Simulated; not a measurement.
# WO2: from the listed structure to its properties

The task, for WO2: find the equilibrium cell and compute bands, density of states and charges.

Method: DFT PBE, scalar-relativistic, plane waves, PAW.

## 1. The structure to begin with

The structure is monoclinic, space group P2_1/c (No. 14). The conventional cell has a = 3.213 Å, b = 4.837 Å, c = 5.760 Å, α = 90.00°, β = 123.48°, γ = 90.00°. W (site symmetry -1) has 6 O at 2.04 to 2.13 Å as nearest neighbours. O (site symmetry 1) is surrounded by 3 W at 2.04 to 2.13 Å.

Cell or atoms stand a little off a more symmetric structure (P4_2/mnm at a tolerance of 0.3 Å), so results at this geometry aren't those of that ideal crystal.

Structure file:

```xyz
6
Lattice="3.2126 0.0000 0.0000 0.0000 4.8370 0.0000 -3.1779 0.0000 4.8044" Properties=species:S:1:pos:R:3 pbc="T T T"
W     0.0000    2.4185    0.0000
W    -1.5889    0.0000    2.4022
O     1.6250    3.3750    0.9803
O    -0.0013    0.9565    1.4219
O    -1.5903    1.4621    3.8241
O     0.0360    3.8806    3.3826
```

Source of the structure: the Materials Project (structure only).

## 2. Quick check of gap, pressure and forces

File input.yaml:

```yaml
crystal:
  lattice:
    - [3.2125574343, 0.0, 0.0]
    - [0.0, 4.837014, 0.0]
    - [-3.1778773065, 0.0, 4.8044465663]
  atoms:
    - { symbol: W, position: [0.0, 0.5, 0.0], spin: 1.0 }
    - { symbol: W, position: [0.0, 0.0, 0.5], spin: 1.0 }
    - { symbol: O, position: [0.707661, 0.697736, 0.2040495] }
    - { symbol: O, position: [0.292339, 0.197736, 0.2959505] }
    - { symbol: O, position: [0.292339, 0.302264, 0.7959505] }
    - { symbol: O, position: [0.707661, 0.802264, 0.7040495] }
basis:
  ecutwfc: 420
kpoints:
  mp_grid: { grid: [6, 4, 4] }
hamiltonian:
  xc: pbe
scf:
  occupations: { method: gaussian, width: 0.1 }
  lower_state_search: "off"
output:
  forces: true
  stress: true
  eigenvalues: true
  populations: true
magnetization:
  spin_polarized: true
```

Launch:

```sh
$ dft run input.yaml --threads 1 --pin off --max-ram 2560MiB --backend cpu --events-out ev --progress --plain --runs-dir out
```

What it wrote (excerpt; [...] marks lines left out):

```text
[...]
SCF converged after 44 iterations
Stability not told: the lowest value that the SCF's own minimisation read on its close, 1.3e-1 (residual 1.8e-3), is positive but too near zero to vouch for directions that it does not look along: no lower mode is shown, and none is ruled out
Magnetization: 0.0000 μB (26.0000 up, 26.0000 down)
Absolute magnetization: 0.0000 μB (∫|ρ↑−ρ↓|, with the PAW one-centre terms)
Spin contamination: 0.0000 ħ² per cell (⟨S²⟩ above its minimum at these occupations)
[...]
  atom   4  O      0.12538210     0.29078715    -0.22276898
  atom   5  O      0.12538210    -0.29078715    -0.22276898
  atom   6  O     -0.12538210    -0.29078715     0.22276898
[...]
--- Stress (GPa, compression-positive) ---
      -34.343119       0.000000      -1.198976
        0.000000     -11.184361       0.000000
       -1.198976       0.000000     -10.880421
  P = ⅓ Tr σ = -18.8026 GPa (-188.026 kbar)
--- Band table (eV; the first three rows and the last of 84) ---
[...]
--- Löwdin populations: 6 sites ---
  site symbol       q [e]    m [muB]
     0      W     12.5866     0.0000
     1      W     12.5866     0.0000
     2      O      6.6559    -0.0000
     3      O      6.6559    -0.0000
     4      O      6.6559    -0.0000
     5      O      6.6559    -0.0000
  spilling = 0.003910 (of n_electrons = 52.000000)
```

Run time: 100 s. Hardware: 1 thread of Intel Xeon Platinum 8488C (Sapphire Rapids), shared host; peak memory 0.78 GiB.

Site by site:

| atom | Löwdin electrons |
| --- | --- |
| W1 | 12.59 |
| W2 | 12.59 |
| O3 | 6.66 |
| O4 | 6.66 |
| O5 | 6.66 |
| O6 | 6.66 |

The Löwdin counts miss 0.20 of the 52 electrons, which the atomic orbitals do not span, so they are no charges.

From the probe: pressure -18.8 GPa, largest force 0.39 eV/Å, gap on this mesh none (metal). Stress or forces are large, so a loose relaxation on a coarse mesh comes first.

## 3. A loose first relaxation

File input.yaml:

```yaml
crystal:
  lattice:
    - [3.2125574343, 0.0, 0.0]
    - [0.0, 4.837014, 0.0]
    - [-3.1778773065, 0.0, 4.8044465663]
  atoms:
    - { symbol: W, position: [0.0, 0.5, 0.0] }
    - { symbol: W, position: [0.0, 0.0, 0.5] }
    - { symbol: O, position: [0.707661, 0.697736, 0.2040495] }
    - { symbol: O, position: [0.292339, 0.197736, 0.2959505] }
    - { symbol: O, position: [0.292339, 0.302264, 0.7959505] }
    - { symbol: O, position: [0.707661, 0.802264, 0.7040495] }
basis:
  ecutwfc: 420
kpoints:
  mp_grid: { grid: [8, 4, 4] }
hamiltonian:
  xc: pbe
scf:
  occupations: { method: gaussian, width: 0.1 }
output:
  forces: true
  stress: true
  eigenvalues: true
relax:
  adjacent_minimum: "off"
  f_tol: 0.05
  max_steps: 80
  cell: { stress_tol: 0.5 }
```

Launch:

```sh
$ dft run input.yaml --threads 1 --pin off --max-ram 2560MiB --backend cpu --events-out ev --progress --plain --runs-dir out
```

What it wrote:

```text
Warning: RAYON_NUM_THREADS=1 ignored (pool sized by the plan → 1); use --threads N
Engine: dft, x86_64-unknown-linux-gnu
Pseudopotentials: kind: paw
Pseudopotential: W, paw, valence charge 14, recommended cutoff 420 eV (normal), W.paw
Pseudopotential: O, paw, valence charge 6, recommended cutoff 420 eV (normal), O.paw
Functional definition: PBE
  parameter kappa = 0.804
  parameter beta = 0.06672455060314922
  exchange = pbe_x(kappa = kappa, mu = beta*pi^2/3)
  correlation = pbe_c(beta = beta)
Crystal: 6 atoms, lattice volume = 74.657 Å³
Basis set: ecut = 420 eV, 1459 PW (Γ), exchange–correlation on 48×72×80 points (8 copies of the dense FFT grid, shifted against one another)
Bands: 32, of which v1, the nominal top of the filled ones, is band 26 counted from 1 (25 counted from 0)
Symmetry: 4 space group operations
Space group: P21/c (ITA 14), of the structure as read, at distance tolerance 4.2e-5 Å
k-points: 54 of 128
Non-local potential: W, projectors of the file, l = 0: 3, l = 1: 2, l = 2: 2, l = 3: 1
Non-local potential: O, projectors of the file, l = 0: 2, l = 1: 2, l = 2: 1
PAW form: soft (Blöchl's): semilocal exchange-correlation on the pseudo side does not see the compensation charge
PAW one-centre angular grid: W, 590 points (default); XC on 64 Gauss nodes
PAW one-centre angular grid: O, 110 points (default); XC on 64 Gauss nodes
Initial density: superposition of atomic densities (neutral atoms: chi_scale 0, normalization atom), corrected by the library's trained network
Initial wavefunctions: pseudopotential atomic-orbital guess
Functional: x = pbe(κ = 0.804, μ = 0.2195149727645171), c = pbe(β = 0.06672455060314922)
SCF iter   1: F=—  HF=-23038.948311 eV  |F-HF|=—  |Δ(HF+E_count)|=         —  Δρ=9.36e-3  dr2=3.86e-2  ethr=1.77e-3  ⟨swp⟩=5.4  Hψ=7211  notcnv=0
preconditioner: auto → LDOS  [metal: Δε(μ)=0.019 eV  Ē_g=10.162 eV  σ=0.100 eV  W_gap=0.11  n_scr=18 (ndim 8)  ℏωp=25.8 eV  f_vac=0.027  D(μ)=4.52/eV (n_scr^D=46)  β→1.0]
SCF iter   2: F=—  HF=-23038.946398 eV  |F-HF|=—  |Δ(HF+E_count)|=   1.91e-3  Δρ=4.73e-3  dr2=1.18e-2  ethr=7.43e-5  ⟨swp⟩=2.0  Hψ=3623  notcnv=0  defer=7
SCF iter   3: F=—  HF=-23038.942235 eV  |F-HF|=—  |Δ(HF+E_count)|=   4.16e-3  Δρ=8.24e-4  dr2=4.65e-4  ethr=2.27e-5  ⟨swp⟩=2.4  Hψ=3045  notcnv=0  defer=7
SCF iter   4: F=—  HF=-23038.942202 eV  |F-HF|=—  |Δ(HF+E_count)|=   3.26e-5  Δρ=2.24e-4  dr2=2.74e-5  ethr=8.94e-7  ⟨swp⟩=2.0  Hψ=2436  notcnv=0  defer=7
SCF iter   5: F=—  HF=-23038.942189 eV  |F-HF|=—  |Δ(HF+E_count)|=   1.32e-5  Δρ=6.05e-5  dr2=2.41e-6  ethr=5.27e-8  ⟨swp⟩=2.4  Hψ=2816  notcnv=0  defer=7
SCF iter   6: F=-23038.942189 eV  HF=-23038.942189 eV  |F-HF|=6.45e-9  |Δ(HF+E_count)|=   5.28e-7  Δρ=1.30e-5  dr2=7.04e-8  ethr=1.92e-10  ⟨swp⟩=6.0  Hψ=8053  notcnv=0
SCF 1 converged in 6 iterations: F = -23038.942189 eV  dr2 = 7.04e-8
relax step   1: F+E_penalty+E_count = -23038.94218938 eV  Δ(F+E_penalty+E_count) = +0.000e0 eV  max|allowed force component| = 1.951e-1 eV/Å  Δτ_max = 0.0000 Å  P = -18.797 GPa  Ω = 74.657 Å³  (6 SCF iters, dr2 threshold 1.00e-7 eV, accepted)
Crystal: 6 atoms, lattice volume = 70.331 Å³
Basis set: ecut = 420 eV, 1369 PW (Γ), exchange–correlation on 48×72×80 points (8 copies of the dense FFT grid, shifted against one another)
Initial density: handed on by an earlier stage of this run
Initial wavefunctions: those handed on with the density
iter 1 solved again at ethr=9.79e-5 eV; its pass at ethr=3.10e-3 eV (dr2=5.09e-2 eV) is discarded
SCF iter   1: F=—  HF=-23039.656421 eV  |F-HF|=—  |Δ(HF+E_count)|=         —  Δρ=9.85e-3  dr2=5.12e-2  ethr=9.79e-5  ⟨swp⟩=1.2  Hψ=10968  notcnv=0
preconditioner: auto → LDOS  [metal: Δε(μ)=0.016 eV  Ē_g=10.796 eV  σ=0.100 eV  W_gap=0.09  n_scr=18 (ndim 8)  ℏωp=26.6 eV  f_vac=0.023  D(μ)=3.67/eV (n_scr^D=38)  β→1.0]
SCF iter   2: F=—  HF=-23039.650373 eV  |F-HF|=—  |Δ(HF+E_count)|=   6.05e-3  Δρ=7.93e-3  dr2=2.91e-2  ethr=9.79e-5  ⟨swp⟩=2.0  Hψ=3024  notcnv=0
SCF iter   3: F=—  HF=-23039.643407 eV  |F-HF|=—  |Δ(HF+E_count)|=   6.97e-3  Δρ=1.00e-3  dr2=5.37e-4  ethr=5.60e-5  ⟨swp⟩=2.0  Hψ=2604  notcnv=0
SCF iter   4: F=—  HF=-23039.643439 eV  |F-HF|=—  |Δ(HF+E_count)|=   3.23e-5  Δρ=1.97e-4  dr2=2.73e-5  ethr=1.03e-6  ⟨swp⟩=2.0  Hψ=2724  notcnv=0
SCF iter   5: F=—  HF=-23039.643444 eV  |F-HF|=—  |Δ(HF+E_count)|=   4.31e-6  Δρ=5.47e-5  dr2=1.05e-6  ethr=5.25e-8  ⟨swp⟩=2.6  Hψ=3177  notcnv=0
SCF iter   6: F=-23039.643445 eV  HF=-23039.643445 eV  |F-HF|=7.69e-9  |Δ(HF+E_count)|=   8.21e-7  Δρ=9.71e-6  dr2=4.62e-8  ethr=1.15e-9  ⟨swp⟩=6.7  Hψ=7166  notcnv=0
SCF 2 converged in 6 iterations: F = -23039.643445 eV  dr2 = 4.62e-8
relax step   2: F+E_penalty+E_count = -23039.64344462 eV  Δ(F+E_penalty+E_count) = -7.013e-1 eV  max|allowed force component| = 3.002e-1 eV/Å  Δτ_max = 0.0258 Å  P = -6.224 GPa  Ω = 70.331 Å³  energy of the carried Pulay correction = +1.850e-2 eV  (6 SCF iters, dr2 threshold 6.00e-7 eV, accepted)
Crystal: 6 atoms, lattice volume = 68.507 Å³
Basis set: ecut = 420 eV, 1349 PW (Γ), exchange–correlation on 48×72×80 points (8 copies of the dense FFT grid, shifted against one another)
iter 1 solved again at ethr=1.19e-4 eV; its pass at ethr=3.10e-3 eV (dr2=6.17e-2 eV) is discarded
SCF iter   1: F=—  HF=-23040.176781 eV  |F-HF|=—  |Δ(HF+E_count)|=         —  Δρ=1.19e-2  dr2=6.26e-2  ethr=1.19e-4  ⟨swp⟩=1.0  Hψ=11422  notcnv=0
preconditioner: auto → LDOS  [metal: Δε(μ)=0.022 eV  Ē_g=11.079 eV  σ=0.100 eV  W_gap=0.12  n_scr=22 (ndim 8)  ℏωp=26.9 eV  f_vac=0.037  D(μ)=2.93/eV (n_scr^D=22)  β→1.0]
SCF iter   2: F=—  HF=-23040.169004 eV  |F-HF|=—  |Δ(HF+E_count)|=   7.78e-3  Δρ=7.06e-3  dr2=2.60e-2  ethr=1.19e-4  ⟨swp⟩=2.0  Hψ=3403  notcnv=0
SCF iter   3: F=—  HF=-23040.161355 eV  |F-HF|=—  |Δ(HF+E_count)|=   7.65e-3  Δρ=1.08e-3  dr2=4.90e-4  ethr=4.99e-5  ⟨swp⟩=2.1  Hψ=2646  notcnv=0
SCF iter   4: F=—  HF=-23040.161380 eV  |F-HF|=—  |Δ(HF+E_count)|=   2.51e-5  Δρ=2.34e-4  dr2=2.53e-5  ethr=9.41e-7  ⟨swp⟩=2.0  Hψ=2704  notcnv=0
SCF iter   5: F=—  HF=-23040.161381 eV  |F-HF|=—  |Δ(HF+E_count)|=   4.02e-7  Δρ=4.45e-5  dr2=7.63e-7  ethr=4.87e-8  ⟨swp⟩=2.3  Hψ=2747  notcnv=0
SCF iter   6: F=-23040.161381 eV  HF=-23040.161381 eV  |F-HF|=5.41e-9  |Δ(HF+E_count)|=   6.67e-7  Δρ=9.50e-6  dr2=2.92e-8  ethr=1.15e-9  ⟨swp⟩=6.9  Hψ=7457  notcnv=0
SCF 3 converged in 6 iterations: F = -23040.161381 eV  dr2 = 2.92e-8
relax step   3: F+E_penalty+E_count = -23040.16138133 eV  Δ(F+E_penalty+E_count) = -5.179e-1 eV  max|allowed force component| = 3.587e-1 eV/Å  Δτ_max = 0.0402 Å  P = -0.882 GPa  Ω = 68.507 Å³  energy of the carried Pulay correction = +2.663e-2 eV  (6 SCF iters, dr2 threshold 6.00e-7 eV, accepted)
[... 11 lines left out ...]
relax step   4: F+E_penalty+E_count = -23040.53083559 eV  Δ(F+E_penalty+E_count) = -3.695e-1 eV  max|allowed force component| = 2.169e-1 eV/Å  Δτ_max = 0.0676 Å  P = -2.234 GPa  Ω = 68.092 Å³  energy of the carried Pulay correction = +2.851e-2 eV  (6 SCF iters, dr2 threshold 6.00e-7 eV, accepted)
[... 10 lines left out ...]
relax step   5: F+E_penalty+E_count = -23040.54817545 eV  Δ(F+E_penalty+E_count) = -1.734e-2 eV  max|allowed force component| = 2.627e-3 eV/Å  Δτ_max = 0.0125 Å  P = -1.166 GPa  Ω = 67.821 Å³  energy of the carried Pulay correction = +2.975e-2 eV  (5 SCF iters, dr2 threshold 6.00e-7 eV, accepted)
[... 8 lines left out ...]
relax step   6: F+E_penalty+E_count = -23040.55058150 eV  Δ(F+E_penalty+E_count) = -2.406e-3 eV  max|allowed force component| = 5.093e-3 eV/Å  Δτ_max = 0.0020 Å  P = -0.013 GPa  Ω = 67.544 Å³  energy of the carried Pulay correction = +3.101e-2 eV  (4 SCF iters, dr2 threshold 6.00e-7 eV, accepted)
[... 10 lines left out ...]
relax step   7: F+E_penalty+E_count = -23040.55316823 eV  Δ(F+E_penalty+E_count) = -2.587e-3 eV  max|allowed force component| = 5.128e-3 eV/Å  Δτ_max = 0.0000 Å  P = -0.036 GPa  Ω = 67.544 Å³  stress off target by 6.33e-1 GPa  SCF on the basis re-selected at this cell (its energy is not comparable with the rows above)  (5 SCF iters)
[... 10 lines left out ...]
relax step   8: F+E_penalty+E_count = -23040.55361212 eV  Δ(F+E_penalty+E_count) = -4.439e-4 eV  max|allowed force component| = 7.696e-4 eV/Å  Δτ_max = 0.0017 Å  P = +0.004 GPa  Ω = 67.525 Å³  energy of the carried Pulay correction = +1.074e-4 eV  (4 SCF iters, dr2 threshold 6.00e-7 eV, accepted)
iter 1 solved again at ethr=1.14e-8 eV; its pass at ethr=3.10e-3 eV (dr2=5.95e-6 eV) is discarded
SCF iter   1: F=—  HF=-23040.553591 eV  |F-HF|=—  |Δ(HF+E_count)|=         —  Δρ=2.12e-5  dr2=9.09e-8  ethr=1.14e-8  ⟨swp⟩=4.1  Hψ=13184  notcnv=0
preconditioner: auto → LDOS  [metal: Δε(μ)=0.053 eV  Ē_g=11.125 eV  σ=0.100 eV  W_gap=0.28  n_scr=14 (ndim 8)  ℏωp=27.1 eV  f_vac=0.054  D(μ)=2.38/eV (n_scr^D=14)  β→1.0]
SCF iter   2: F=—  HF=-23040.553529 eV  |F-HF|=—  |Δ(HF+E_count)|=   6.15e-5  Δρ=6.69e-6  dr2=1.49e-8  ethr=1.75e-10  ⟨swp⟩=2.2  Hψ=3048  notcnv=0
SCF iter   3: F=-23040.553529 eV  HF=-23040.553529 eV  |F-HF|=1.54e-9  |Δ(HF+E_count)|=   1.04e-9  Δρ=2.70e-6  dr2=2.84e-9  ethr=1.15e-11  ⟨swp⟩=7.0  Hψ=7393  notcnv=0
SCF 9 converged in 3 iterations: F = -23040.553529 eV  dr2 = 2.84e-9
relax step   9: F+E_penalty+E_count = -23040.55352919 eV  Δ(F+E_penalty+E_count) = +8.292e-5 eV  max|allowed force component| = 8.106e-4 eV/Å  Δτ_max = 0.0000 Å  P = +0.001 GPa  Ω = 67.525 Å³  stress off target by 6.88e-3 GPa  SCF on the basis re-selected at this cell (its energy is not comparable with the rows above)  (3 SCF iters)
basis re-selected at this cell: Δ(F+E_penalty+E_count) = +8.292e-5 eV, ΔP = -0.003 GPa vs the last step (what re-selecting the basis moved, of the pressure what is left beyond the Pulay correction that the steps carried, after the strain that the cell walked since its last selection, with what the two solves' SCF thresholds leave and, on support functions, any second-order correction that the steps lacked; it is no measure of the basis error at this ecutwfc). This SCF's stress stands 6.88e-3 GPa from its target on what of the cell is left free (relax.cell.stress_tol is 5.00e-1 GPa) and its largest allowed force component is 8.11e-4 eV/Å (relax.f_tol is 5.00e-2 eV/Å): within both
SCF converged after 3 iterations
Free energy (F): -23040.553529 eV
Harris-Foulkes:  -23040.553529 eV  (|F-HF|=1.54e-9)
Internal energy: -23040.541653 eV  (E = F + TS)
E sigma→0 (E₀):  -23040.547591 eV
Entropy (-TS):   -0.011876 eV (-1.979 meV/atom)
Fermi energy:    13.987818 eV
--- Per-component energies (eV) ---
  E_band       = -354.175371
  E_kinetic    = 1600.520761
  E_local      = -3155.822620  (includes V_loc(G=0)·N_el)
  E_nonlocal   = 191.821280
  E_hartree    = 1126.192295
  E_xc         = -826.138046
  E_vxc        = -850.439158  (∫ρ·V_xc dr)
  E_paw        = -17757.214426  (= ΣΔE_a)
  E_vpaw       = -392.651342  (= ΣTr[D̂ρ^β])
  E_aug_tail   = 0.009786  (compensation charges beyond the density's cutoff)
  E_ewald      = -4219.910683
  E_smearing   = -0.011876  (= −TS)
  E_closure    = 0.000000  (closes the sum)
  Σ components = -23040.553529   (vs F -23040.553529, Δ=0.00e0)
--- Forces (eV/Å), atoms counted from 1 ---
  atom   1  W     -0.00000000     0.00000000     0.00000000
  atom   2  W      0.00000000    -0.00000000     0.00000000
  atom   3  O      0.00027894    -0.00081062    -0.00050564
  atom   4  O     -0.00027894    -0.00081062     0.00050564
  atom   5  O     -0.00027894     0.00081062     0.00050564
  atom   6  O      0.00027894     0.00081062    -0.00050564
  max |Σ_I F_I| component: 0.00e0 eV/Å
--- Stress (GPa, compression-positive) ---
        0.001310       0.000000      -0.002219
        0.000000      -0.004944      -0.000000
       -0.002219      -0.000000       0.005996
  P = ⅓ Tr σ = 0.0008 GPa (0.008 kbar)
--- Band table (eV; the first three rows and the last of 54) ---
  k-point 0: bands = ["-61.3504", "-61.3475", "-25.8111", "-25.8094", "-25.6427", "-25.6412", "-25.0410", "-25.0231", "-7.1347", "-6.1671", "-5.2809", "-5.2784", "4.4564", "4.9793", "5.8488", "8.3760", "8.3776", "8.4714", "8.4746", "10.2011", "10.2999", "10.3039", "10.8766", "11.1280", "11.1610", "11.3752", "13.6318", "15.3763", "15.3766", "17.4527", "17.6239", "17.7612"]
  k-point 1: bands = ["-61.3500", "-61.3479", "-25.8007", "-25.7990", "-25.6539", "-25.6524", "-25.0384", "-25.0257", "-6.9091", "-6.0796", "-5.5715", "-5.4155", "4.9614", "5.3622", "6.2500", "7.7002", "7.8324", "8.5412", "8.5633", "9.1297", "10.0855", "10.0928", "10.5676", "10.9354", "11.7212", "11.8346", "14.3810", "15.7390", "15.7926", "17.0051", "17.9192", "18.4246"]
  k-point 2: bands = ["-61.3489", "-61.3489", "-25.7877", "-25.7877", "-25.6661", "-25.6661", "-25.0321", "-25.0321", "-6.3375", "-6.3375", "-5.7057", "-5.7057", "5.9306", "5.9306", "6.8520", "6.8520", "7.4317", "7.4317", "8.6447", "8.6447", "10.1218", "10.1218", "10.4062", "10.4062", "12.1004", "12.1004", "15.7106", "15.7106", "16.2214", "16.2214", "18.6554", "18.6554"]
  k-point 53: bands = ["-61.2792", "-61.2792", "-26.0909", "-26.0909", "-25.6766", "-25.6766", "-25.4764", "-25.4764", "-6.1465", "-6.1465", "-4.9517", "-4.9517", "5.3961", "5.3961", "5.5589", "5.5589", "7.9181", "7.9181", "8.9222", "8.9222", "9.1170", "9.1170", "10.0987", "10.0987", "12.7295", "12.7295", "15.6164", "15.6164", "17.6834", "17.6834", "18.4235", "18.4235"]
--- Relaxed structure (7 steps of the walk, 7 accepted, 2 SCFs on fresh bases) ---
  F+E_penalty+E_count = -23040.55352919 eV   max|allowed force component| = 8.106e-4 eV/Å   (the final SCF, on the basis selected at the relaxed cell)
  cell:  # Å, volume = 67.5246 Å³
    - [2.709789856550078, 1.9368861918628805e-18, -0.008722959931932825]
    - [2.916288912508999e-18, 4.989219762944037, -4.250060708543541e-17]
    - [-2.69358256229677, -4.413042925481413e-17, 5.003192351047681]
  atoms:
    - { symbol: W, position: [3.5716846975470454e-19, 0.5000000000000001, 3.6106624395507623e-19] }
    - { symbol: W, position: [5.551115123125783e-17, -1.1954506616249945e-19, 0.5] }
    - { symbol: O, position: [0.7190717232179888, 0.7195836991672167, 0.21908804631649276] }
    - { symbol: O, position: [0.28092827678201115, 0.21958369916721657, 0.28091195368350724] }
    - { symbol: O, position: [0.28092827678201104, 0.28041630083278346, 0.7809119536835071] }
    - { symbol: O, position: [0.7190717232179892, 0.7804163008327837, 0.719088046316493] }
```

Run time: 43 s. Hardware: 1 thread of Intel Xeon Platinum 8488C (Sapphire Rapids), shared host; peak memory 0.48 GiB.

Step by step:

| step | E - E(step 1) (eV/cell) | largest force component (eV/Å) | pressure (GPa) | volume (Å³) |
| --- | --- | --- | --- | --- |
| 1 | 0.0000 | 0.1951 | -18.80 | 74.66 |
| 2 | -0.7013 | 0.3002 | -6.22 | 70.33 |
| 3 | -1.2192 | 0.3587 | -0.88 | 68.51 |
| 4 | -1.5886 | 0.2169 | -2.23 | 68.09 |
| 5 | -1.6060 | 0.0026 | -1.17 | 67.82 |
| 6 | -1.6084 | 0.0051 | -0.01 | 67.54 |
| 7 | -1.6110 | 0.0051 | -0.04 | 67.54 |
| 8 | -1.6114 | 0.0008 | 0.00 | 67.52 |
| 9 | -1.6113 | 0.0008 | 0.00 | 67.52 |

Step 1 is the start. Steps 7, 9 each repeat the geometry before them on a plane-wave basis chosen anew, so the energy can jump there without any move.

|  | before | after | change |
| --- | --- | --- | --- |
| a (Å) | 3.213 | 2.710 | -15.6 % |
| b (Å) | 4.837 | 4.989 | +3.1 % |
| c (Å) | 5.760 | 5.682 | -1.4 % |
| β (°) | 123.48 | 118.48 | -4.1 % |
| volume (Å³/atom) | 12.44 | 11.25 | -9.6 % |
| shortest distance (Å) | 2.039 | 1.981 | -2.8 % |
| space group (0.01 Å) | P2_1/c | P4_2/mnm | changed |

(Continued in part 2 of 3.)
